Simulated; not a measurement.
Input file:

```yaml
crystal:
  lattice:
    - [4.6102358844, 0.0, 0.0]
    - [-2.3051179422, 3.9925813933, 0.0]
    - [0.0, 0.0, 45.1709020426]
  atoms:
    - { symbol: Sb, position: [0.6666666667, 0.3333333333, 0.0521666667] }
    - { symbol: In, position: [0.3333333333, 0.6666666667, 0.0313333333] }
    - { symbol: In, position: [0.6666666667, 0.3333333333, 0.1146666667] }
    - { symbol: Sb, position: [1.0, 0.0, 0.1355] }
    - { symbol: In, position: [1.0, 0.0, 0.198] }
    - { symbol: Sb, position: [0.6666666667, 0.3333333333, 0.3021666667] }
    - { symbol: Sb, position: [0.3333333333, 0.6666666667, 0.2188333333] }
    - { symbol: In, position: [0.3333333333, 0.6666666667, 0.2813333333] }
    - { symbol: In, position: [0.6666666667, 0.3333333333, 0.3646666667] }
    - { symbol: Sb, position: [1.0, 0.0, 0.3855] }
    - { symbol: In, position: [1.0, 0.0, 0.448] }
    - { symbol: Sb, position: [0.3333333333, 0.6666666667, 0.4688333333] }
    - { symbol: In, position: [0.6666666667, 0.3333333333, 0.9478333333] }
    - { symbol: Sb, position: [0.3333333333, 0.6666666667, 0.9686666667] }
    - { symbol: Sb, position: [0.6666666667, 0.3333333333, 0.8853333333] }
    - { symbol: In, position: [1.0, 0.0, 0.8645] }
    - { symbol: Sb, position: [1.0, 0.0, 0.802] }
    - { symbol: In, position: [0.6666666667, 0.3333333333, 0.6978333333] }
    - { symbol: In, position: [0.3333333333, 0.6666666667, 0.7811666667] }
    - { symbol: Sb, position: [0.3333333333, 0.6666666667, 0.7186666667] }
    - { symbol: Sb, position: [0.6666666667, 0.3333333333, 0.6353333333] }
    - { symbol: In, position: [1.0, 0.0, 0.6145] }
    - { symbol: Sb, position: [1.0, 0.0, 0.552] }
    - { symbol: In, position: [0.3333333333, 0.6666666667, 0.5311666667] }
basis:
  ecutwfc: 420
kpoints:
  mp_grid: { grid: [12, 12, 1] }
hamiltonian:
  xc: pbesol
scf:
  occupations: { method: gaussian, width: 0.1 }
output:
  forces: true
  stress: true
  eigenvalues: true
  populations: true
  write_density: true
  write_potential: true
  elf: true
  volumetric_format: npy
relax:
  adjacent_minimum: "off"
  f_tol: 0.02
  max_steps: 60
  cell: { fix: [a, b, alpha, beta, gamma], stress_tol: 0.1 }
```

Command:
```bash
dft run input.yaml --threads 2 --pin off --max-ram 5120MiB --backend cpu --events-out ev --progress --plain --runs-dir out
```

Computed with DFT PBEsol, scalar-relativistic, plane waves, PAW.

From the run's log, abridged:

```
Pseudopotentials: kind: paw
Pseudopotential: Sb, paw, valence charge 15, recommended cutoff 420 eV (normal)
Pseudopotential: In, paw, valence charge 13, recommended cutoff 420 eV (normal)
Functional definition: PBEsol
Crystal: 24 atoms, lattice volume = 831.449 Å³
Basis set: ecut = 420 eV, 16345 PW (Γ), exchange–correlation on 64×64×640 points (8 copies of the dense FFT grid, shifted against one another)
Bands: 202, of which v1, the nominal top of the filled ones, is band 168 counted from 1 (167 counted from 0)
Symmetry: 6 space group operations
Space group: P3m1 (ITA 156), of the structure as read, at distance tolerance 9.4e-5 Å
k-points: 19 of 144 (time reversal used)
Initial density: superposition of atomic densities (neutral atoms: chi_scale 0, normalization atom), corrected by the library's trained network
Initial wavefunctions: pseudopotential atomic-orbital guess
Functional: x = pbesol(κ = 0.804, μ = 0.12345679), c = pbesol(β = 0.046)
SCF iter   1: F=—  HF=-143203.819471 eV  |F-HF|=—  |Δ(HF+E_count)|=         —  Δρ=3.66e-3  dr2=1.66e-1  ethr=1.77e-3  ⟨swp⟩=6.2  Hψ=15368  notcnv=0  defer=24
SCF iter   2: F=—  HF=-143203.821193 eV  |F-HF|=—  |Δ(HF+E_count)|=   1.72e-3  Δρ=2.79e-3  dr2=2.40e-1  ethr=4.95e-5  ⟨swp⟩=2.0  Hψ=7742  notcnv=0  defer=523
SCF iter   3: F=—  HF=-143203.799471 eV  |F-HF|=—  |Δ(HF+E_count)|=   2.17e-2  Δρ=1.27e-3  dr2=4.00e-1  ethr=4.95e-5  ⟨swp⟩=2.0  Hψ=7795  notcnv=0  defer=455
SCF iter   4: F=—  HF=-143203.762713 eV  |F-HF|=—  |Δ(HF+E_count)|=   3.68e-2  Δρ=5.34e-4  dr2=2.70e-2  ethr=4.95e-5  ⟨swp⟩=1.6  Hψ=4113  notcnv=0  defer=251
SCF iter   5: F=—  HF=-143203.759724 eV  |F-HF|=—  |Δ(HF+E_count)|=   2.99e-3  Δρ=2.22e-4  dr2=5.59e-3  ethr=8.03e-6  ⟨swp⟩=1.8  Hψ=4128  notcnv=0  defer=131
SCF iter   6: F=—  HF=-143203.759083 eV  |F-HF|=—  |Δ(HF+E_count)|=   6.41e-4  Δρ=6.85e-5  dr2=1.19e-4  ethr=1.66e-6  ⟨swp⟩=1.9  Hψ=3914  notcnv=0  defer=107
SCF iter   7: F=—  HF=-143203.759098 eV  |F-HF|=—  |Δ(HF+E_count)|=   1.48e-5  Δρ=2.69e-5  dr2=7.02e-5  ethr=3.55e-8  ⟨swp⟩=2.0  Hψ=6002  notcnv=0  defer=109
SCF iter   8: F=—  HF=-143203.759395 eV  |F-HF|=—  |Δ(HF+E_count)|=   2.98e-4  Δρ=1.14e-5  dr2=2.88e-6  ethr=2.09e-8  ⟨swp⟩=1.8  Hψ=3902  notcnv=0  defer=192
SCF iter   9: F=—  HF=-143203.759396 eV  |F-HF|=—  |Δ(HF+E_count)|=   5.04e-7  Δρ=5.31e-6  dr2=1.02e-6  ethr=8.58e-10  ⟨swp⟩=2.0  Hψ=4091  notcnv=0  defer=199
SCF iter  10: F=-143203.759396 eV  HF=-143203.759396 eV  |F-HF|=4.48e-8  |Δ(HF+E_count)|=   9.94e-8  Δρ=2.94e-6  dr2=7.18e-8  ethr=2.98e-11  ⟨swp⟩=14.8  Hψ=31136  notcnv=0
SCF 1 converged in 10 iterations: F = -143203.759396 eV  dr2 = 7.18e-8
relax step   1: F+E_penalty+E_count = -143203.75939603 eV  Δ(F+E_penalty+E_count) = +0.000e0 eV  max|allowed force component| = 1.006e-1 eV/Å  Δτ_max = 0.0000 Å  P = -0.028 GPa  Ω = 831.449 Å³  fix = [a, b, alpha, beta, gamma]  reactions: a -0.058, b -0.058 GPa (10 SCF iters, dr2 threshold 1.00e-7 eV, accepted)
Crystal: 24 atoms, lattice volume = 831.919 Å³
Basis set: ecut = 420 eV, 16357 PW (Γ), exchange–correlation on 64×64×640 points (8 copies of the dense FFT grid, shifted against one another)
Initial density: handed on by an earlier stage of this run
Initial wavefunctions: those handed on with the density
SCF iter   1: F=—  HF=-143203.757234 eV  |F-HF|=—  |Δ(HF+E_count)|=         —  Δρ=7.70e-4  dr2=3.98e-3  ethr=1.04e-6  ⟨swp⟩=3.3  Hψ=16178  notcnv=0
SCF iter   2: F=—  HF=-143203.759102 eV  |F-HF|=—  |Δ(HF+E_count)|=   1.87e-3  Δρ=4.63e-4  dr2=2.05e-2  ethr=1.04e-6  ⟨swp⟩=2.3  Hψ=6955  notcnv=0  recentre
SCF iter   3: F=—  HF=-143203.757105 eV  |F-HF|=—  |Δ(HF+E_count)|=   2.00e-3  Δρ=3.45e-4  dr2=6.15e-3  ethr=1.04e-6  ⟨swp⟩=2.3  Hψ=7040  notcnv=0
SCF iter   4: F=—  HF=-143203.756490 eV  |F-HF|=—  |Δ(HF+E_count)|=   6.15e-4  Δρ=7.21e-5  dr2=2.88e-4  ethr=1.04e-6  ⟨swp⟩=2.0  Hψ=4240  notcnv=0
SCF iter   5: F=—  HF=-143203.756762 eV  |F-HF|=—  |Δ(HF+E_count)|=   2.72e-4  Δρ=2.79e-5  dr2=4.25e-5  ethr=8.56e-8  ⟨swp⟩=2.0  Hψ=4298  notcnv=0
SCF iter   6: F=—  HF=-143203.756757 eV  |F-HF|=—  |Δ(HF+E_count)|=   4.88e-6  Δρ=1.06e-5  dr2=2.32e-6  ethr=1.26e-8  ⟨swp⟩=2.0  Hψ=4177  notcnv=0
SCF iter   7: F=-143203.756757 eV  HF=-143203.756757 eV  |F-HF|=1.86e-7  |Δ(HF+E_count)|=   1.09e-7  Δρ=5.88e-6  dr2=3.89e-7  ethr=1.88e-10  ⟨swp⟩=14.2  Hψ=28179  notcnv=0
SCF 2 converged in 7 iterations: F = -143203.756757 eV  dr2 = 3.89e-7
relax step   2: F+E_penalty+E_count = -143203.75675711 eV  Δ(F+E_penalty+E_count) = +2.639e-3 eV  max|allowed force component| = 1.526e-1 eV/Å  Δτ_max = 0.0321 Å  P = -0.050 GPa  Ω = 831.919 Å³  energy of the carried Pulay correction = -8.858e-5 eV  fix = [a, b, alpha, beta, gamma]  (7 SCF iters, dr2 threshold 6.32e-7 eV, rejected (line search))
Crystal: 24 atoms, lattice volume = 831.662 Å³
SCF iter   1: F=—  HF=-143203.760663 eV  |F-HF|=—  |Δ(HF+E_count)|=         —  Δρ=4.98e-4  dr2=1.68e-3  ethr=4.48e-7  ⟨swp⟩=3.6  Hψ=15898  notcnv=0
SCF iter   2: F=—  HF=-143203.761429 eV  |F-HF|=—  |Δ(HF+E_count)|=   7.66e-4  Δρ=3.00e-4  dr2=8.35e-3  ethr=4.48e-7  ⟨swp⟩=2.1  Hψ=7043  notcnv=0  recentre
SCF iter   3: F=—  HF=-143203.760590 eV  |F-HF|=—  |Δ(HF+E_count)|=   8.39e-4  Δρ=2.18e-4  dr2=2.44e-3  ethr=4.48e-7  ⟨swp⟩=2.3  Hψ=6826  notcnv=0
SCF iter   4: F=—  HF=-143203.760341 eV  |F-HF|=—  |Δ(HF+E_count)|=   2.49e-4  Δρ=4.84e-5  dr2=1.29e-4  ethr=4.48e-7  ⟨swp⟩=2.0  Hψ=4169  notcnv=0
SCF iter   5: F=—  HF=-143203.760318 eV  |F-HF|=—  |Δ(HF+E_count)|=   2.34e-5  Δρ=1.73e-5  dr2=1.56e-5  ethr=3.83e-8  ⟨swp⟩=2.0  Hψ=4263  notcnv=0
SCF iter   6: F=—  HF=-143203.760632 eV  |F-HF|=—  |Δ(HF+E_count)|=   3.14e-4  Δρ=6.72e-6  dr2=1.04e-6  ethr=4.65e-9  ⟨swp⟩=2.0  Hψ=4250  notcnv=0
SCF iter   7: F=—  HF=-143203.760632 eV  |F-HF|=—  |Δ(HF+E_count)|=   3.79e-8  Δρ=3.66e-6  dr2=1.35e-7  ethr=3.09e-10  ⟨swp⟩=2.0  Hψ=4310  notcnv=0
SCF iter   8: F=—  HF=-143203.760632 eV  |F-HF|=—  |Δ(HF+E_count)|=   1.08e-8  Δρ=1.72e-6  dr2=7.88e-8  ethr=4.02e-11  ⟨swp⟩=2.0  Hψ=4363  notcnv=0
SCF iter   9: F=—  HF=-143203.760632 eV  |F-HF|=—  |Δ(HF+E_count)|=   2.97e-9  Δρ=6.64e-7  dr2=6.02e-9  ethr=2.35e-11  ⟨swp⟩=2.0  Hψ=4189  notcnv=0
SCF iter  10: F=-143203.760632 eV  HF=-143203.760632 eV  |F-HF|=8.73e-11  |Δ(HF+E_count)|=  3.20e-10  Δρ=2.90e-7  dr2=6.84e-10  ethr=1.00e-12  ⟨swp⟩=8.7  Hψ=21968  notcnv=0
SCF 3 converged in 10 iterations: F = -143203.760632 eV  dr2 = 6.84e-10
relax step   3: F+E_penalty+E_count = -143203.76063210 eV  Δ(F+E_penalty+E_count) = -1.236e-3 eV  max|allowed force component| = 2.340e-3 eV/Å  Δτ_max = 0.0111 Å  P = -0.039 GPa  Ω = 831.662 Å³  energy of the carried Pulay correction = -4.013e-5 eV  fix = [a, b, alpha, beta, gamma]  reactions: a -0.060, b -0.060 GPa (10 SCF iters, accepted)
Initial wavefunctions: pseudopotential atomic-orbital guess (no wavefunctions were taken with the density)
SCF iter   1: F=—  HF=-143203.760360 eV  |F-HF|=—  |Δ(HF+E_count)|=         —  Δρ=1.72e-6  dr2=4.31e-9  ethr=2.03e-7  ⟨swp⟩=3.0  Hψ=25579  notcnv=0
SCF iter   2: F=—  HF=-143203.760680 eV  |F-HF|=—  |Δ(HF+E_count)|=   3.21e-4  Δρ=1.24e-6  dr2=1.13e-8  ethr=1.28e-12  ⟨swp⟩=3.9  Hψ=11012  notcnv=0
SCF iter   3: F=—  HF=-143203.760680 eV  |F-HF|=—  |Δ(HF+E_count)|=   4.02e-9  Δρ=4.74e-7  dr2=4.95e-9  ethr=1.28e-12  ⟨swp⟩=2.0  Hψ=7031  notcnv=0
SCF iter   4: F=—  HF=-143203.760680 eV  |F-HF|=—  |Δ(HF+E_count)|=   3.64e-9  Δρ=3.61e-7  dr2=1.40e-9  ethr=1.28e-12  ⟨swp⟩=2.0  Hψ=4269  notcnv=0
SCF iter   5: F=—  HF=-143203.760680 eV  |F-HF|=—  |Δ(HF+E_count)|=   2.59e-9  Δρ=1.47e-7  dr2=9.77e-10  ethr=1.00e-12  ⟨swp⟩=1.6  Hψ=3960  notcnv=0
SCF iter   6: F=-143203.760680 eV  HF=-143203.760680 eV  |F-HF|=5.82e-11  |Δ(HF+E_count)|=  5.82e-11  Δρ=4.48e-8  dr2=5.71e-11  ethr=1.00e-12  ⟨swp⟩=9.2  Hψ=20115  notcnv=0
SCF 4 converged in 6 iterations: F = -143203.760680 eV  dr2 = 5.71e-11
SCF converged after 6 iterations
Free energy (F): -143203.760680 eV
Harris-Foulkes:  -143203.760680 eV  (|F-HF|=5.82e-11)
Internal energy: -143203.758956 eV  (E = F + TS)
E sigma→0 (E₀):  -143203.759818 eV
Entropy (-TS):   -0.001725 eV (-0.072 meV/atom)
Fermi energy:    7.056836 eV
--- Per-component energies (eV) ---
  E_band       = -3233.201587
  E_kinetic    = 5411.610655
  E_local      = -38740.996084  (includes V_loc(G=0)·N_el)
  E_nonlocal   = 8795.943663
  E_hartree    = 16620.154569
  E_xc         = -4206.985650
  E_vxc        = -2352.740138  (∫ρ·V_xc dr)
  E_paw        = -103017.117550  (= ΣΔE_a)
  E_vpaw       = -9587.328975  (= ΣTr[D̂ρ^β])
  E_aug_tail   = 0.000282  (compensation charges beyond the density's cutoff)
  E_ewald      = -28073.181955
  E_core_change = 6.813114  (= ΣΔE_core)
  E_smearing   = -0.001725  (= −TS)
--- Forces (eV/Å), atoms counted from 1 ---
  atom   1  Sb     0.00000000     0.00000000     0.00019925
  atom   2  In     0.00000000     0.00000000     0.00051185
  atom   3  In     0.00000000     0.00000000     0.00015786
  atom   4  Sb     0.00000000     0.00000000    -0.00012900
  atom   5  In     0.00000000     0.00000000    -0.00007118
  atom   6  Sb     0.00000000     0.00000000    -0.00061072
  atom   7  Sb     0.00000000     0.00000000    -0.00027898
  atom   8  In     0.00000000     0.00000000    -0.00013033
  atom   9  In     0.00000000     0.00000000    -0.00018008
  atom  10  Sb     0.00000000     0.00000000    -0.00086260
  atom  11  In     0.00000000     0.00000000    -0.00081235
  atom  12  Sb     0.00000000     0.00000000    -0.00233526
  atom  13  In     0.00000000     0.00000000    -0.00018361
  atom  14  Sb     0.00000000     0.00000000    -0.00096530
  atom  15  Sb     0.00000000     0.00000000     0.00002137
  atom  16  In     0.00000000     0.00000000     0.00018502
  atom  17  Sb     0.00000000     0.00000000     0.00003205
  atom  18  In     0.00000000     0.00000000     0.00079455
  atom  19  In     0.00000000     0.00000000     0.00047788
  atom  20  Sb     0.00000000     0.00000000     0.00012702
  atom  21  Sb     0.00000000     0.00000000     0.00024548
  atom  22  In     0.00000000     0.00000000     0.00102617
  atom  23  Sb     0.00000000     0.00000000     0.00081956
  atom  24  In     0.00000000     0.00000000     0.00196134
--- Stress (GPa, compression-positive) ---
       -0.060142       0.000000       0.000000
        0.000000      -0.060142       0.000000
        0.000000       0.000000       0.001923
  P = ⅓ Tr σ = -0.0395 GPa (-0.395 kbar)
--- Band table (eV; the first three rows and the last of 19) ---
  k-point 0: bands = ["-21.5029", "-21.5024", "-21.5024", "-21.5021", "-21.5019", "-21.5018", "-21.5018", "-21.5017", "-21.5016", "-21.5016", "-21.5016", "-21.5016", "-21.5014", "-21.5012", "-21.5011", "-21.5011", "-21.5011", "-21.5008", "-21.5008", "-21.5007", "-21.5007", "-21.5006", "-21.5002", "-21.5002", "-21.4923", "-21.4915", "-21.4902", "-21.4902", "-21.4894", "-21.4894", "-21.4875", "-21.4875", "-21.4874", "-21.4865", "-21.4865", "-21.4863", "-21.4863", "-21.4862", "-21.4858", "-21.4858", "-21.4857", "-21.4857", "-21.4856", "-21.4856", "-21.4852", "-21.4852", "-21.4849", "-21.4849", "-21.4849", "-21.4849", "-21.4844", "-21.4844", "-21.4750", "-21.4750", "-21.4742", "-21.4742", "-21.4 ...
  k-point 1: bands = ["-21.5028", "-21.5024", "-21.5023", "-21.5020", "-21.5019", "-21.5018", "-21.5017", "-21.5017", "-21.5016", "-21.5016", "-21.5015", "-21.5015", "-21.5014", "-21.5012", "-21.5011", "-21.5010", "-21.5010", "-21.5009", "-21.5008", "-21.5007", "-21.5006", "-21.5005", "-21.5002", "-21.5001", "-21.4922", "-21.4914", "-21.4903", "-21.4901", "-21.4894", "-21.4893", "-21.4875", "-21.4874", "-21.4873", "-21.4865", "-21.4864", "-21.4863", "-21.4862", "-21.4861", "-21.4858", "-21.4857", "-21.4857", "-21.4856", "-21.4856", "-21.4855", "-21.4852", "-21.4851", "-21.4850", "-21.4849", "-21.4849", "-21.4848", "-21.4844", "-21.4843", "-21.4750", "-21.4749", "-21.4742", "-21.4741", "-21.4 ...
  k-point 2: bands = ["-21.5028", "-21.5024", "-21.5021", "-21.5021", "-21.5020", "-21.5019", "-21.5016", "-21.5016", "-21.5015", "-21.5015", "-21.5014", "-21.5013", "-21.5013", "-21.5011", "-21.5010", "-21.5009", "-21.5008", "-21.5008", "-21.5006", "-21.5006", "-21.5004", "-21.5004", "-21.5001", "-21.4999", "-21.4921", "-21.4913", "-21.4903", "-21.4900", "-21.4895", "-21.4892", "-21.4877", "-21.4872", "-21.4871", "-21.4865", "-21.4864", "-21.4863", "-21.4860", "-21.4860", "-21.4858", "-21.4857", "-21.4856", "-21.4856", "-21.4855", "-21.4854", "-21.4853", "-21.4850", "-21.4850", "-21.4849", "-21.4848", "-21.4846", "-21.4844", "-21.4842", "-21.4750", "-21.4748", "-21.4742", "-21.4740", "-21.4 ...
  k-point 18: bands = ["-21.5023", "-21.5021", "-21.5021", "-21.5016", "-21.5016", "-21.5015", "-21.5015", "-21.5014", "-21.5014", "-21.5013", "-21.5013", "-21.5013", "-21.5008", "-21.5008", "-21.5006", "-21.5005", "-21.5005", "-21.5003", "-21.5001", "-21.4998", "-21.4998", "-21.4997", "-21.4995", "-21.4993", "-21.4913", "-21.4905", "-21.4901", "-21.4899", "-21.4893", "-21.4891", "-21.4872", "-21.4872", "-21.4866", "-21.4861", "-21.4860", "-21.4860", "-21.4859", "-21.4857", "-21.4856", "-21.4855", "-21.4854", "-21.4853", "-21.4852", "-21.4852", "-21.4849", "-21.4848", "-21.4846", "-21.4846", "-21.4845", "-21.4844", "-21.4840", "-21.4839", "-21.4746", "-21.4745", "-21.4738", "-21.4738", "-21. ...
--- Relaxed structure (3 steps of the walk, 2 accepted, 1 SCFs on fresh bases) ---
  F+E_penalty+E_count = -143203.76068028 eV   max|allowed force component| = 2.335e-3 eV/Å   (the final SCF, on the basis selected at the relaxed cell)
  cell:  # Å, volume = 831.6620 Å³
    - [4.61023588, 1.92985258e-130, 0.0]
    - [-2.30511794, 3.99258139, 0.0]
    - [0.0, 0.0, 45.18246526]
  atoms:
    - { symbol: Sb, position: [0.66666666, 0.33333333, 0.05225571] }
    - { symbol: In, position: [0.33333333, 0.66666666, 0.03133667] }
    - { symbol: In, position: [0.66666666, 0.33333333, 0.11469051] }
    - { symbol: Sb, position: [1.0, -9.14389913e-100, 0.13550417] }
    - { symbol: In, position: [1.0, -9.14389913e-100, 0.19797674] }
    - { symbol: Sb, position: [0.66666666, 0.33333333, 0.30209332] }
    - { symbol: Sb, position: [0.33333333, 0.66666666, 0.21879937] }
    - { symbol: In, position: [0.33333333, 0.66666666, 0.28127226] }
    - { symbol: In, position: [0.66666666, 0.33333333, 0.36455914] }
    - { symbol: Sb, position: [1.0, 0.0, 0.38536190] }
    - { symbol: In, position: [1.0, 0.0, 0.44777143] }
    - { symbol: Sb, position: [0.33333333, 0.66666666, 0.46858791] }
    - { symbol: In, position: [0.66666666, 0.33333333, 0.94774768] }
    - { symbol: Sb, position: [0.33333333, 0.66666666, 0.96858091] }
    - { symbol: Sb, position: [0.66666666, 0.33333333, 0.88532890] }
    - { symbol: In, position: [1.0, 0.0, 0.86451710] }
    - { symbol: Sb, position: [1.0, 0.0, 0.80204658] }
    - { symbol: In, position: [0.66666666, 0.33333333, 0.69792790] }
    - { symbol: In, position: [0.33333333, 0.66666666, 0.78122172] }
    - { symbol: Sb, position: [0.33333333, 0.66666666, 0.71874897] }
    - { symbol: Sb, position: [0.66666666, 0.33333333, 0.63546029] }
    - { symbol: In, position: [1.0, 0.0, 0.61465499] }
    - { symbol: Sb, position: [1.0, 0.0, 0.55222957] }
    - { symbol: In, position: [0.33333333, 0.66666666, 0.53132615] }
--- Löwdin populations: 24 sites ---
  site symbol q [e]
     0     Sb     14.9140
     1     In     13.0457
     2     In     13.0493
     3     Sb     14.9108
     4     In     13.0506
     5     Sb     14.9112
     6     Sb     14.9111
     7     In     13.0505
     8     In     13.0501
     9     Sb     14.9095
    10     In     13.0486
    11     Sb     14.9181
    12     In     13.0485
    13     Sb     14.9181
    14     Sb     14.9095
    15     In     13.0501
    16     Sb     14.9112
    17     In     13.0506
    18     In     13.0505
    19     Sb     14.9111
    20     Sb     14.9108
    21     In     13.0494
    22     Sb     14.9140
    23     In     13.0457
  spilling = 0.001373 (of n_electrons = 336.000000)
```

The relaxation met its thresholds.

Time: 11 min on 2 threads of Intel(R) Xeon(R) 6975P-C (Granite Rapids), with other jobs on the host, peak memory 3.4 GiB.